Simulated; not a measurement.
SrBrF (P4/nmm) from a database of computed structures, relaxed with r2SCAN. The symmetry is P4/nmm (No. 129, tetragonal); a = 4.218 Å, c = 7.407 Å in the conventional setting, 21.96 Å³ an atom. Sr is surrounded by 4 F at 2.51 Å and 5 Br at 3.23–3.45 Å; Br is surrounded by 5 Sr at 3.23–3.45 Å and 4 F at 3.34 Å; F is surrounded by 4 Sr at 2.51 Å and 4 Br at 3.34 Å.

The axes x, y and z are those of this cell:
```xyz
6
Lattice="4.2177 0.0000 0.0000 0.0000 4.2177 0.0000 0.0000 0.0000 7.4067" Properties=species:S:1:pos:R:3 pbc="T T T"
Sr    0.0000    2.1089    6.0467
Sr    2.1089    0.0000    1.3599
Br    2.1089    0.0000    4.8145
Br    0.0000    2.1089    2.5922
F     2.1089    2.1089    0.0000
F     0.0000    0.0000    0.0000
```

Unstrained: PBE gives a direct gap of 5.175 eV at Γ. r2SCAN gives a direct gap of 5.854 eV at Γ. The HSE06 gap is direct at Γ: 6.468 eV. Meshes: PBE 6×6×4, r2SCAN 6×6×4, HSE06 4×4×2. Strains are changes of length per length. After each strain the atoms were relaxed again with r2SCAN in this cell and within any symmetry left, so distortions that break it or need a larger cell weren't tested; points keep the names that they have in the unstrained zone. The values are computed, spin-unpolarised, and not measurements.

**Question.** Estimate what isotropic -5.76 % on every length does to the gap.

**Answer.** PBE: the gap goes from 5.175 to 4.745 eV (-0.430 eV); with r2SCAN the top three valence levels at Γ, grouped 2+1 from the top over 66 meV, become 2+1 over 189 meV. r2SCAN: the gap goes from 5.854 to 5.323 eV (-0.532 eV). HSE06: the gap goes from 6.468 to 5.953 eV (-0.516 eV). The r2SCAN energy rises by 118.1 meV an atom.

**Question.** Estimate what uniaxial -1.64 % along z, other directions held does to the gap.

**Answer.** PBE: the gap goes from 5.175 to 5.239 eV (+0.064 eV); with r2SCAN the top three valence levels at Γ, grouped 2+1 from the top over 66 meV, become 2+1 over 95 meV. r2SCAN: the gap goes from 5.854 to 5.816 eV (-0.038 eV). HSE06: the gap goes from 6.468 to 6.474 eV (+0.006 eV). The r2SCAN energy rises by 0.9 meV an atom.

**Question.** Apply biaxial +5.13 % in x and y, z held. How far does the gap move, against the unstrained cell?

**Answer.** PBE: the gap goes from 5.175 to 4.642 eV (-0.533 eV); with r2SCAN the top three valence levels at Γ, grouped 2+1 from the top over 66 meV, become 2+1 over 7 meV. r2SCAN: the gap goes from 5.854 to 5.437 eV (-0.417 eV). HSE06: the gap goes from 6.468 to 5.895 eV (-0.573 eV). The r2SCAN energy rises by 34.4 meV an atom.

The runs are scalar-relativistic, without spin-orbit coupling.

The meshes of the hybrids are coarse, so their gaps aren't converged to the digits shown.

The splittings at Γ are without spin-orbit coupling, which is tenths of an eV in such compounds, regroups them and changes the shifts of the gap.

Wall time of the runs with 6 atoms in the input: PBE single point (4 runs), 2.3 to 3 s each; r2SCAN single point (4 runs), 6.3 to 7.9 s each; HSE06 single point (4 runs), 32 to 42 s each. They ran on 4 threads of Arm Neoverse V1. Launch command: `dft run input.yaml --threads 4 --pin off --max-ram 4608MiB --backend cpu --events-out ev --progress --plain --runs-dir out`. The times give a sense of scale, and aren't a controlled comparison. The hosts were shared, and the program was a development build.
